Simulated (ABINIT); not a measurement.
Crystal: Ge2Mo.

```
CELL_PARAMETERS angstrom
-1.66010 1.66010 4.09319
1.66010 -1.66010 4.09319
1.66010 1.66010 -4.09319
ATOMIC_POSITIONS crystal
Mo 0.00000 0.00000 0.00000
Ge 0.33833 0.33833 0.00000
Ge 0.66167 0.66167 0.00000
```

The cell comes from a database or a generator and needn't be the stable form of this composition.

| Item | Value |
| --- | --- |
| Program | ABINIT 10.8.3 (patched build) |
| Task | relaxation of cell and atoms |
| Functional | LDA |
| Potentials or basis | PseudoDojo NC SR LDA v0.4.1 standard |
| Cutoff | 1088 eV |
| k mesh | 8 × 8 × 8 |
| Occupations | fermi-dirac, width 0.05 eV |
| Spin | no spin polarisation |

At the start: pressure -5.8 GPa; volume 15.04 Å³/atom.

Question: Where does the relaxation end?

Answer: Over 9 steps the energy falls by 9.5 meV/atom and the volume is 14.55 Å³/atom (-3.3 %); space group I4/mmm (No. 139, to 0.05 Å).

The path:
| step | energy change (eV) | largest force (eV/Å) | pressure (GPa) | volume (Å³) |
| --- | --- | --- | --- | --- |
| 1 | 0.0000 | 0.0354 | -5.84 | 45.12 |
| 2 | -0.0220 | 0.0208 | -2.78 | 44.32 |
| 3 | -0.0282 | 0.0559 | 0.18 | 43.61 |
| 4 | -0.0283 | 0.0411 | 0.04 | 43.64 |
| 5 | -0.0284 | 0.0105 | -0.04 | 43.65 |
| 6 | -0.0284 | 0.0067 | -0.01 | 43.64 |
| 7 | -0.0284 | 0.0027 | 0.01 | 43.64 |
| 8 | -0.0284 | 0.0003 | 0.01 | 43.64 |
| 9 | -0.0284 | 0.0002 | 0.00 | 43.64 |

Final structure:
```yaml
crystal:
  lattice:
    - [-1.63890, 1.63890, 4.06166]
    - [1.63890, -1.63890, 4.06166]
    - [1.63890, 1.63890, -4.06166]
  atoms:
    - { symbol: Mo, position: [0.00000, 0.00000, 0.00000] }
    - { symbol: Ge, position: [0.33802, 0.33802, 0.00000] }
    - { symbol: Ge, position: [0.66198, 0.66198, 0.00000] }
```

The LDA cell relaxation behind this (3 atoms in its input) took 13 min on 4 MPI ranks of Arm Neoverse V2. The command was `mpirun --bind-to none -np 4 abinit run.abi > log 2>&1`. The host was shared with other jobs.
